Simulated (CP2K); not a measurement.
Runs of CP2K 2026.2 on Al. It takes space group Im-3m (No. 229, cubic). Conventional cell: a = 3.182 Å, b = 3.182 Å, c = 3.182 Å, α = 90.00°, β = 90.00°, γ = 90.00°. Al (site symmetry m-3m) has 8 Al at 2.76 Å as nearest neighbours. This isn't the form of Al at room conditions, which is fcc.

| task | level | potentials or basis | cell | smearing | EPS_DEFAULT | k points reduced by the point group | NGRIDS | basis sets | potentials | gap on the mesh (eV) | pressure (GPa) |
| --- | --- | --- | --- | --- | --- | --- | --- | --- | --- | --- | --- |
| band structure | LDA | GTH_POTENTIALS Al GTH-PADE-q3; TZVP-MOLOPT-PBE-GTH basis | as given | fermi-dirac 0.05 eV | 1.0E-9 | yes | 4 | Al TZVP-MOLOPT-PBE-GTH-q3 | Al GTH-PADE-q3 of GTH_POTENTIALS | none | -0.1 |
| single point | LDA | GTH_POTENTIALS Al GTH-PADE-q3; TZVP-MOLOPT-PBE-GTH basis | as given | gaussian 0.02 eV | 1.0E-10 | yes | 4 | Al TZVP-MOLOPT-PBE-GTH-q3 | Al GTH-PADE-q3 of GTH_POTENTIALS | none | -0.2 |
| relaxation of cell and atoms | LDA | GTH_POTENTIALS Al GTH-PADE-q3; TZVP-MOLOPT-PBE-GTH basis | relaxed | gaussian 0.01 eV | 1.0E-10 | - | 5 | Al TZVP-MOLOPT-PBE-GTH-q3 | Al GTH-PADE-q3 of GTH_POTENTIALS | none | 0.0 |
| band structure | r2SCAN | POTENTIAL_UZH Al GTH-SCAN-q3; TZVP-MOLOPT-SCAN-GTH basis | as given | fermi-dirac 0.05 eV | 1.0E-9 | yes | 5 | Al TZVP-MOLOPT-SCAN-GTH-q3 | Al GTH-SCAN-q3 of POTENTIAL_UZH | none | (a) |

Alike in all rows: no spin polarisation; k mesh 12 × 12 × 12.

Q: Estimate the missing entries.

A: (a) 0.2.

Caveats: the basis of atomic orbitals isn't converged, which shifts pressures, moduli and gaps; the printed path begins after the first move (some runs); the run breaks the cell's symmetry a little (some runs).

A k mesh can miss the band edges.

A gap of «none» marks a metal or a gap under the smearing width.

Not every run made on this cell is shown here.

Wall times: LDA band structure, 27 s; r2SCAN band structure, 38 s; LDA single point, 1.8 min; LDA cell relaxation, 6.5 min. They ran on one thread of Arm Neoverse V2 or Intel Xeon Platinum 8488C (Sapphire Rapids). Launch command of the longest: `OMP_NUM_THREADS=1 cp2k.psmp -i al_vcrelax.inp -o al_vcrelax.out`. The times give a sense of scale, and aren't a controlled comparison. The hosts were shared with other jobs.
